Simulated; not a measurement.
# InHg: equation of state

One table from this session's results is given with a row withheld; the runs are named, their logs left out.

Computed with an electronic-structure code (DFT PBEsol, scalar-relativistic, unless a step's input says otherwise).

## The structure to begin with

Symmetry: R-3m, No. 166, trigonal system. The conventional cell has a = 3.572 Å, b = 3.572 Å, c = 13.168 Å, α = 90.00°, β = 90.00°, γ = 120.00°. In (site symmetry -3m) has 6 Hg at 3.01 Å as nearest neighbours. Around Hg (site symmetry -3m) lie 6 In at 3.01 Å.

Structure file:

```cif
data_structure
_symmetry_space_group_name_H-M 'P 1'
_symmetry_Int_Tables_number 1
_cell_length_a 4.8497
_cell_length_b 4.8497
_cell_length_c 4.8497
_cell_angle_alpha 43.218
_cell_angle_beta 43.218
_cell_angle_gamma 43.218
_cell_volume 48.50
loop_
_atom_site_label
_atom_site_type_symbol
_atom_site_fract_x
_atom_site_fract_y
_atom_site_fract_z
_atom_site_occupancy
In1 In 0.50000 0.50000 0.50000 1
Hg1 Hg 0.00000 0.00000 0.00000 1
```

The structure is an experimental refinement, used without relaxation.

Atoms are numbered in the order of the input: In1, Hg2.

Set-up of the first run:

Input file input.yaml:

```yaml
crystal:
  lattice:
    - [1.7495423294, 1.0100987349, 4.2997266946]
    - [-1.7495423294, 1.0100987349, 4.2997266946]
    - [0.0, -2.0201974697, 4.2997266946]
  atoms:
    - { symbol: In, position: [0.5, 0.5, 0.5] }
    - { symbol: Hg, position: [0.0, 0.0, 0.0] }
kpoints:
  mp_grid: { grid: [11, 11, 11] }
  band_path:
    path:
      - [0.0, 0.0, 0.0]
      - [0.5, 0.5, 0.5]
      - [0.7965412235, 0.2034587765, 0.5]
      - [0.5, -0.2034587765, 0.2034587765]
      - [0.5, 0.0, 0.0]
      - [0.0, 0.0, 0.0]
      - [0.3517293882, -0.3517293882, 0.0]
      - [0.6482706118, 0.0, 0.3517293882]
      - [0.5, 0.0, 0.5]
    npoints: 5
scf:
  occupations: { method: fermi_dirac, width: 0.05 }
hamiltonian:
  xc: pbesol
  pseudopotentials: { kind: all_electron, lapw: { basis_error: 0.001 } }
output:
  forces: true
  stress: true
  eigenvalues: true
```

On the command line:

```sh
> dft run input.yaml --threads 1 --pin off --max-ram 3072MiB --backend cpu --events-out ev --progress --plain --runs-dir out
```

Among the steps run: Volume × 0.94, LAPW; Volume × 0.94, PAW; Volume × 0.94, crystal datasets; Volume × 0.98, LAPW; Volume × 0.98, PAW; Volume × 0.98, crystal datasets; Volume × 1.01, LAPW; Volume × 1.01, PAW; Volume × 1.01, crystal datasets; Volume × 1.04, LAPW; Volume × 1.04, PAW; Volume × 1.04, crystal datasets.

One of the session's tables, all rows but one given; the rest of the session is left out.

It belongs to the step «Fits». 

| method | volume (Å³/atom) | pressure (GPa) |
| --- | --- | --- |
| LAPW | 22.796 | 3.81 |
| LAPW | 23.766 | 1.47 |
| LAPW | 24.251 | 0.53 |
| LAPW | 24.493 | 0.10 |
| LAPW | 25.221 | -1.06 |
| PAW | 22.796 | 3.80 |
| PAW | 23.766 | ? |
| PAW | 24.251 | 0.52 |
| PAW | 24.493 | 0.09 |
| PAW | 25.221 | -1.07 |
| crystal datasets | 22.796 | 3.81 |
| crystal datasets | 23.766 | 1.47 |
| crystal datasets | 24.251 | 0.53 |
| crystal datasets | 24.493 | 0.10 |
| crystal datasets | 25.221 | -1.06 |

Q: Estimate the row for PAW, 23.766 from the others.

As computed: pressure (GPa): 1.46. In the column «pressure (GPa)» it lies between crystal datasets, 24.251 (0.53) and LAPW, 23.766 (1.47).

Limits of these values: Shape and positions are held, so a fully relaxed modulus can be lower. Warnings in the runs' records: gradients without spin orbit, crystal datasets made.

Time and hardware: 15 timed runs behind this (inputs of 2 atoms) took 8.8 to 62 s of wall time each (median 21 s), on one thread of Arm Neoverse V2. The hosts were shared with other jobs. The program was a development build.
